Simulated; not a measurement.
**CsO2: one contact scaled**

One table from this session's results is given with a row withheld; the runs are named, their logs left out.

Program: an electronic-structure code. Level of theory: DFT PBEsol, with the methods named in each step. These are calculated values, not measurements.

3 further runs of the same task are left out: 3 that didn't finish. Runs told in other sessions of the task aren't counted.

**The system as given**

It takes space group Cmmm (No. 65, orthorhombic). Conventional cell: a = 4.794 Å, b = 6.539 Å, c = 4.008 Å, α = 90.00°, β = 90.00°, γ = 90.00°. Cs (site symmetry mmm) has 12 O at 3.20 to 3.28 Å in its first shell of neighbours. O (site symmetry m2m) has 1 O at 1.35 Å in its first shell of neighbours.

Coordinates:

```
Cs O
1.0
     2.39687   -3.26926    0.00000
     2.39687    3.26926    0.00000
     0.00000    0.00000    4.00771
Cs O
1 2
Direct
  0.50000 0.50000 0.00000
  0.10308 0.89692 0.50000
  0.89692 0.10308 0.50000
```

Atoms are numbered in the order of the input: Cs1, O2, O3.

Set-up of the first run:

Input file input.yaml:

```yaml
crystal:
  lattice:
    - [2.39687053, -3.26925512, 0.0]
    - [2.39687053, 3.26925512, 0.0]
    - [0.0, 0.0, 4.00771466]
  atoms:
    - { symbol: Cs, position: [0.5, 0.5, 0.0] }
    - { symbol: O, position: [0.10308105, 0.89691895, 0.5], spin: 1.0 }
    - { symbol: O, position: [0.89691895, 0.10308105, 0.5], spin: 1.0 }
magnetization:
  spin_polarized: true
kpoints:
  mp_grid: { grid: [7, 7, 7] }
scf:
  occupations: { method: fermi_dirac, width: 0.05 }
hamiltonian:
  xc: pbesol
  pseudopotentials: { kind: paw }
output:
  forces: true
  stress: true
  eigenvalues: true
  populations: true
```

The run is started by

```bash
dft run input.yaml --threads 1 --pin off --max-ram 3072MiB --backend cpu --events-out ev --progress --plain --runs-dir out
```

Among the steps run: Shortest bond scaled by 1, PAW; Shortest bond scaled by 0.95, PAW; Shortest bond scaled by 0.9, PAW; Shortest bond scaled by 0.75, PAW; Shortest bond scaled by 0.62, PAW; Shortest bond scaled by 0.62, PAW (source dft).

One of the session's tables, all rows but one given; the rest of the session is left out.

| method | length (Å) | F from the given length (eV/cell) | force along the bond (eV/Å) | pressure (GPa) | largest force (eV/Å) | moment O2 (μB) |
| --- | --- | --- | --- | --- | --- | --- |
| PAW | 0.836 | ? | ? | ? | ? | ? |
| PAW | 1.011 | 4.388 | 39.367 | 32.38 | 39.367 | 0.20 |
| PAW | 1.213 | 0.377 | 7.075 | 5.84 | 7.075 | 0.27 |
| PAW | 1.281 | 0.062 | 2.556 | 1.45 | 2.556 | 0.30 |
| PAW | 1.348 | 0.000 | -0.515 | -1.77 | 0.515 | 0.32 |
| PAW (source dft) | 0.836 | – | 129.337 | 91.94 | 129.337 | 0.11 |

**Question.** Estimate the row for PAW, 0.836.

**Answer.** F from the given length (eV/cell): 18.582; force along the bond (eV/Å): 145.018; pressure (GPa): 103.01; largest force (eV/Å): 145.018; moment O2 (μB): 0.12.

Time and hardware: 6 timed runs behind this (inputs of 3 atoms) took 6.2 to 30 s of wall time each (median 6.8 s), on one thread of Intel Xeon 6975P-C (Granite Rapids). The hosts were shared with other jobs. The program was a development build.
